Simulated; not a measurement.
Crystal: TiPt.

```
Pt Ti
1.0
     3.19200    0.00000    0.00000
     0.00000    3.19200    0.00000
     0.00000    0.00000    3.19200
Pt Ti
1 1
Cartesian
  0.0000 0.0000 0.0000
  1.5960 1.5960 1.5960
```

- Program: an electronic-structure code
- Task: relaxation of cell and atoms
- Functional: HSE06
- Potentials or basis: built-in PAW
- Cutoff: 420 eV (not typed: the program's choice for these potentials)
- k mesh: 4 × 4 × 4
- Occupations: fermi-dirac, width 0.05 eV
- Spin: no spin polarisation

At the start: volume 16.26 Å³/atom.

How do energy, volume and symmetry change on relaxing?

It ends after 4 steps and the volume is 15.77 Å³/atom (-3.0 %); space group Pm-3m (No. 221, to 0.05 Å).

Step by step:
```
step  energy change (eV)  largest force (eV/Å)  volume (Å³)
   1              0.0000                0.0000        32.52
   2             -0.0189                0.0000        31.64
   3             -0.0191                0.0000        31.55
   4             -0.0188                0.0000        31.55
```

Final structure:
```yaml
crystal:
  lattice:
    - [3.15982, 0.00000, 0.00000]
    - [0.00000, 3.15982, 0.00000]
    - [0.00000, 0.00000, 3.15982]
  atoms:
    - { symbol: Pt, position: [0.00000, 0.00000, 0.00000] }
    - { symbol: Ti, position: [0.50000, 0.50000, 0.50000] }
```

Caveat: the k mesh is coarse (spacing up to 0.49 Å⁻¹), so the values aren't converged, least of all with exact exchange; the plane-wave basis is chosen anew once the cell has moved, so the energies of steps on either side of that aren't comparable; the PAW data sets come from PBE, with cores solved anew for the run's functional, which leaves a small shift of forces and pressure.

Cost: a run of the HSE06 cell relaxation behind this (2 atoms in its input) took 38 s of wall time on 2 threads of Arm Neoverse V1, with a peak memory of 0.7 GiB. Command: `dft run input.yaml --threads 2 --pin off --max-ram 5632MiB --backend cpu --events-out ev --progress --plain --runs-dir out`. The host was shared with other jobs. The program was a development build.
